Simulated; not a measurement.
## Run, NbSb₂

The input, for the program (plane waves, PAW):

```yaml
crystal:
  lattice:
    - [0.0, 3.668871, 0.0]
    - [5.171615, -1.834436, 0.0]
    - [-0.953802, 1.834436, -7.2849]
  atoms:
    - { symbol: Sb, position: [0.142, 0.257, 0.973] }
    - { symbol: Sb, position: [0.858, 0.743, 0.027] }
    - { symbol: Nb, position: [0.843, 0.382, 0.696] }
    - { symbol: Nb, position: [0.157, 0.618, 0.304] }
    - { symbol: Sb, position: [0.596, 0.799, 0.607] }
    - { symbol: Sb, position: [0.404, 0.201, 0.393] }
  symmetry: { tolerance: 0.0003 }
kpoints:
  mp_grid: { grid: [6, 6, 6], shift: [0, 0, 0] }
  band_path:
    path:
      - [0.0, 0.0, 0.0]
      - [0.58399912, -0.29199956, 0.29199956]
      - [0.41600088, -0.70800044, 0.70800044]
      - [0.0, -0.5, 0.5]
      - [0.0, 0.0, 0.0]
      - [0.0, -0.5, 0.0]
      - [0.46771616, -0.73385808, 0.23385808]
      - [0.53228384, -0.26614192, -0.23385808]
      - [0.0, 0.0, -0.5]
      - [0.0, 0.0, 0.0]
      - [0.5, -0.5, 0.0]
    npoints: 6
magnetization:
  spin_polarized: false
scf:
  occupations: { method: fermi_dirac }
  lower_state_search: "off"
  max_iter: 200
hamiltonian:
  pseudopotentials: { kind: paw }
  xc: r2scan
basis:
  ecutwfc: 500
  fft_grid_basis: typed
output:
  forces: true
  stress: true
  eigenvalues: true
  bader: true
  populations: true
  elf: true
  write_potential: true
  volumetric_format: npy
  dos:
    e_range: [-12, 8]
    de: 0.05
    projected: { site_lists: { Nb: [Nb], Sb: [Sb] } }
checkpoint:
  read: saved_state
```

The saved state is an earlier solution for the same cell, perhaps on another mesh. 

Excerpt of what it printed:

```
SCF iter   1: F=-35125.6162 eV  Δρ=8.06e-4  dr2=6.07e-4  dr2_τ=1.24e-3
SCF iter   2: F=-35125.6165 eV  Δρ=4.44e-4  dr2=1.95e-4  dr2_τ=2.74e-5
SCF iter   3: F=-35125.6166 eV  Δρ=1.03e-4  dr2=2.95e-5  dr2_τ=3.89e-6
SCF iter   4: F=-35125.6166 eV  Δρ=4.21e-5  dr2=1.57e-6  dr2_τ=2.47e-7
SCF iter   5: F=-35125.6166 eV  Δρ=8.97e-6  dr2=1.82e-7  dr2_τ=5.21e-9
SCF iter   6: F=-35125.6166 eV  Δρ=3.23e-6  dr2=2.07e-8  dr2_τ=8.44e-10
Free energy (F): -35125.6166 eV
Harris-Foulkes:  -35125.6166 eV  (|F-HF|=2.61e-9)
Internal energy: -35125.5843 eV  (E = F + TS)
E sigma→0 (E₀):  -35125.6005 eV
Entropy (-TS):   -0.0323 eV (-5.384 meV/atom)
Fermi energy:    13.6764 eV
--- Per-component energies (eV) ---
  E_band       = -758.6165
  E_kinetic    = 1613.2924
  E_local      = -7235.1565  (includes V_loc(G=0)·N_el)
  E_nonlocal   = 1696.9151
  E_hartree    = 3124.2111
  E_xc         = -849.1721
  E_vxc        = -884.1027  (∫ρ·V_xc dr)
  E_paw        = -24594.7694  (= ΣΔE_a)
  E_vpaw       = -2254.6655  (= ΣTr[D̂ρ^β])
  E_aug_tail   = 0.0000  (compensation charges beyond the density's cutoff)
  E_vtau       = 56.6795  (kinetic-family band-sum trace: ∫τ·v_τ [+ j·A + Jᵃ·Aᵃ] dr)
  E_ewald      = -8882.5442
  E_core_change = 1.6393  (= ΣΔE_core)
  E_smearing   = -0.0323  (= −TS)
--- Forces (eV/Å), atoms counted from 1 ---
  atom   1  Sb     0.5803     0.0000     0.5088
  atom   2  Sb    -0.5803     0.0000    -0.5088
  atom   3  Nb     0.2040     0.0000     0.3582
  atom   4  Nb    -0.2040     0.0000    -0.3582
  atom   5  Sb    -0.1486     0.0000    -0.0296
  atom   6  Sb     0.1486     0.0000     0.0296
--- Stress (GPa, compression-positive) ---
       -0.3799       0.0000      -0.7736
        0.0000      -1.1825       0.0000
       -0.7736       0.0000      -0.6732
  P = ⅓ Tr σ = -0.7452 GPa (-7.452 kbar)
--- Bader charges: 6 sites ---
  site symbol  charge [e]  shift [e]
     0     Sb     -0.3442     0.0000
     1     Sb     -0.3441     0.0000
     2     Nb      0.9588     0.0000
     3     Nb      0.9588     0.0000
     4     Sb     -0.6146     0.0000
     5     Sb     -0.6146     0.0000
```

Origin: a database entry at a rescaled volume. Caveats: the k mesh is coarse if the cell is a metal.

The run behind this (6 atoms in its input) needed 62 s (wall time) on one thread (processor not recorded). The program was a development build.
